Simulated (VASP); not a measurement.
# VASP 6.6.1 run: H4C

INCAR

```
GGA = PE
LASPH = .TRUE.
EDIFF = 1E-7
PREC = Accurate
ENCUT = 520
ISYM = 1
LCHARG = .FALSE.
SIGMA = 0.02
LREAL = .FALSE.
ISIF = 2
NBANDS = 44
ISMEAR = -1
NSW = 0
IBRION = -1
NELM = 76
LWAVE = .FALSE.
ADDGRID = .TRUE.
```

KPOINTS

```
KPOINTS created by Atomic Simulation Environment
0
Gamma
8 8 8
0 0 0
```

POSCAR

```
H  C
 1.0000000000000000
    -2.2526877391000002    2.2526877391000002    2.3788382525000000
     2.2526877391000002   -2.2526877391000002    2.3788382525000000
     2.2526877391000002    2.2526877391000002   -2.3788382525000000
 H   C
   4   1
Cartesian
  1.6237460463661471  1.6237460463661471 -1.7503504994044221
 -1.6237460463661471  1.6237460463661471  1.7503504994044219
  1.6237460463661471 -1.6237460463661471  1.7503504994044221
  0.6289416927338536  0.6289416927338536  0.6284877530955778
  0.0000000000000000  0.0000000000000000 -0.0000000000000000
```

The recommended PBE PAW datasets give the neutral cell 8 valence electrons.

Command

```
mpirun -np 1 vasp_std
```

OSZICAR

```
N       E                     dE             d eps       ncg     rms          rms(c)
DAV:   1     0.606114066622E+01    0.60611E+01   -0.25115E+03  5192   0.147E+02
DAV:   2    -0.264799849308E+02   -0.32541E+02   -0.31175E+02  6288   0.520E+01
DAV:   3    -0.272410319338E+02   -0.76105E+00   -0.75597E+00  6168   0.609E+00
DAV:   4    -0.272425815981E+02   -0.15497E-02   -0.15495E-02  5932   0.299E-01
DAV:   5    -0.272425855607E+02   -0.39626E-05   -0.39616E-05  6024   0.153E-02    0.878E+00
DAV:   6    -0.244427401881E+02    0.27998E+01   -0.51818E+00  5632   0.313E+00    0.432E+00
DAV:   7    -0.241012087457E+02    0.34153E+00   -0.48939E-01  6024   0.113E+00    0.227E+00
DAV:   8    -0.240405605464E+02    0.60648E-01   -0.45207E-02  5720   0.485E-01    0.202E-01
DAV:   9    -0.240423504282E+02   -0.17899E-02   -0.21290E-03  6064   0.103E-01    0.151E-01
DAV:  10    -0.240436700091E+02   -0.13196E-02   -0.59725E-04  5516   0.629E-02    0.217E-02
DAV:  11    -0.240436725930E+02   -0.25839E-05   -0.12143E-05  6276   0.910E-03    0.811E-03
DAV:  12    -0.240436803155E+02   -0.77225E-05   -0.49213E-06  5652   0.601E-03    0.110E-03
DAV:  13    -0.240436803338E+02   -0.18344E-07   -0.50415E-08  6300   0.508E-04
   1 F= -.24043680E+02 E0= -.24043680E+02  d E =-.419053E-10
```

From OUTCAR

```
k-points           NKPTS =     59   k-points in BZ     NKDIM =     59   number of bands    NBANDS=     44

   NELECT =       8.0000    total number of electrons

   dimension x,y,z NGX =    30 NGY =   30 NGZ =   30
   dimension x,y,z NGXF=    60 NGYF=   60 NGZF=   60

  energy-cutoff  :      520.00
  volume of cell :       48.29
      direct lattice vectors                 reciprocal lattice vectors
    -2.252687739  2.252687739  2.378838253     0.000000000  0.221957083  0.210186632
     2.252687739 -2.252687739  2.378838253     0.221957083  0.000000000  0.210186632
     2.252687739  2.252687739 -2.378838253     0.221957083  0.221957083  0.000000000

 k-points in reciprocal lattice and weights: KPOINTS created by Atomic Simulation Env
   0.00000000  0.00000000  0.00000000       0.002
   0.12500000  0.00000000 -0.00000000       0.016
   0.25000000  0.00000000 -0.00000000       0.016
   0.37500000  0.00000000  0.00000000       0.016
   0.50000000  0.00000000 -0.00000000       0.008
   0.12500000  0.12500000 -0.00000000       0.016
   0.25000000  0.12500000 -0.00000000       0.031
   0.37500000  0.12500000  0.00000000       0.031
   ...

 E-fermi :  -5.7860

 k-point     1 :       0.0000    0.0000    0.0000
  band No.  band energies     occupation
      1     -14.8187      2.00000
      2      -6.2180      2.00000
      3      -6.2180      2.00000
      4      -6.1866      2.00000
      5       1.6766      0.00000
      6       6.2657      0.00000
      7       6.2657      0.00000
      8       6.6281      0.00000
      9      10.9342      0.00000
     10      11.6304      0.00000
     11      11.7059      0.00000
     12      12.0765      0.00000
     13      12.0765      0.00000
     14      16.9109      0.00000
     15      17.9438      0.00000
     16      17.9438      0.00000
     17      18.7498      0.00000
     18      21.4294      0.00000
     19      23.0586      0.00000
     20      23.8019      0.00000
     21      24.6812      0.00000
     22      24.6812      0.00000
     23      28.9316      0.00000
     24      29.7806      0.00000
     25      30.1918      0.00000
     26      30.1918      0.00000
     27      34.5337      0.00000
     28      35.8418      0.00000
     29      37.0197      0.00000
     30      37.0197      0.00000
     31      37.6066      0.00000
     32      37.6066      0.00000
     33      37.6883      0.00000
     34      38.1425      0.00000
     35      38.6075      0.00000
     36      38.7781      0.00000
     37      39.2800      0.00000
     38      39.2800      0.00000
     39      39.4171      0.00000
     40      39.7370      0.00000
     41      39.7370      0.00000
     42      39.9739      0.00000
     43      40.1757      0.00000
     44      45.9495      0.00000

 ...

  Total        0.4570489      0.4570489      0.4630219      0.0000000      0.0000000      0.0000000
  in kB       15.1651383     15.1651383     15.3633256      0.0000000      0.0000000      0.0000000
  external PRESSURE =      15.2312007 kB  Pullay stress =       0.0000000 kB

 POSITION                                       TOTAL-FORCE (eV/Angst)
 -----------------------------------------------------------------------------------
      1.62375      1.62375      3.00733        -0.121872     -0.121872      0.121780
     -1.62375      1.62375      1.75035         0.121872     -0.121872     -0.121780
      1.62375     -1.62375      1.75035        -0.121872      0.121872     -0.121780
      0.62894      0.62894      0.62849         0.121872      0.121872      0.121780
      0.00000      0.00000      0.00000        -0.000000     -0.000000     -0.000000
 -----------------------------------------------------------------------------------
    total drift:                                0.000000      0.000000     -0.000000

  FREE ENERGIE OF THE ION-ELECTRON SYSTEM (eV)
  ---------------------------------------------------
  free  energy   TOTEN  =       -24.0436803338 eV

  energy  without entropy=      -24.0436803338  energy(sigma->0) =      -24.04368033
```

It converged. Results: gap between bands v and c on the k mesh 7.86 eV; least direct gap on the k mesh 7.86 eV; pressure 1.5 GPa; largest force 0.21 eV/Å. Band v is the last that the valence electrons fill when counted band by band, and c is the next.

On sound settings PBE gives a gap of 7.86 eV on its mesh and a pressure of 1.5 GPa for the intended cell.

The run took about 97 s on one core of a shared host (Intel Xeon Platinum 8488C) and held 0.26 GiB at most.
